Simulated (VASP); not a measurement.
A run of VASP 6.6.1 is set up as follows.

Contents of INCAR:

```
PREC = Accurate
ENCUT = 520
EDIFF = 1E-7
ISMEAR = 0
SIGMA = 0.1
LREAL = False
LASPH = True
NELM = 60
ALGO = Normal
ISIF = 3
LWAVE = False
LCHARG = False
GGA = PS
IBRION = 2
NSW = 80
EDIFFG = -0.002
KPAR = 4
```

Contents of KPOINTS:

```
Automatic mesh
0
Gamma
  21 21 18
```

Contents of POSCAR:

```
NbB2
1.0
    3.0860000000      0.0000000000      0.0000000000
   -1.5430000000      2.6725544000      0.0000000000
    0.0000000000      0.0000000000      3.3060000000
Nb B
1 2
Direct
    0.0000000000      0.0000000000      0.0000000000
    0.3333333300      0.6666666700      0.5000000000
    0.6666666700      0.3333333300      0.5000000000
```

Potentials or basis: VASP PAW PBE potentials, release 64 (Nb_sv, B).

The run is started by

```console
$ cat potpaw_PBE.64/Nb_sv/POTCAR potpaw_PBE.64/B/POTCAR > POTCAR
$ mpirun -np 4 vasp_std > vasp.out
```

Problem. Predict the relaxed cell.

Solution. a = 3.097 Å, b = 3.097 Å, c = 3.285 Å, α = 90.00°, β = 90.00°, γ = 120.00°.

Problem. Estimate the space group after relaxing (to 0.05 Å).

Solution. P6/mmm (No. 191).

Problem. What does it give for the relaxed volume?

Solution. 9.09 Å³/atom.

Problem. Estimate the band gap on the k mesh.

Solution. None (metal or under the smearing width).

Step by step:
| step | energy change (eV) | largest force (eV/Å) | pressure (GPa) | volume (Å³) |
| --- | --- | --- | --- | --- |
| 1 | 0.0000 | 0.0000 | 0.28 | 27.27 |
| 2 | -0.0015 | 0.0000 | -0.54 | 27.33 |
| 3 | -0.0015 | 0.0000 | -0.63 | 27.33 |
| 4 | -0.0015 | 0.0000 | 0.78 | 27.20 |
| 5 | -0.0017 | 0.0000 | 0.00 | 27.28 |

Caveat: the PAW data sets were made with another functional, which shifts forces and pressure a little.

Time and hardware: the PBEsol cell relaxation behind this (3 atoms in its input) took 75 s on 4 MPI ranks of Intel Xeon Platinum 8488C (Sapphire Rapids). The host was shared, so the time is rough.
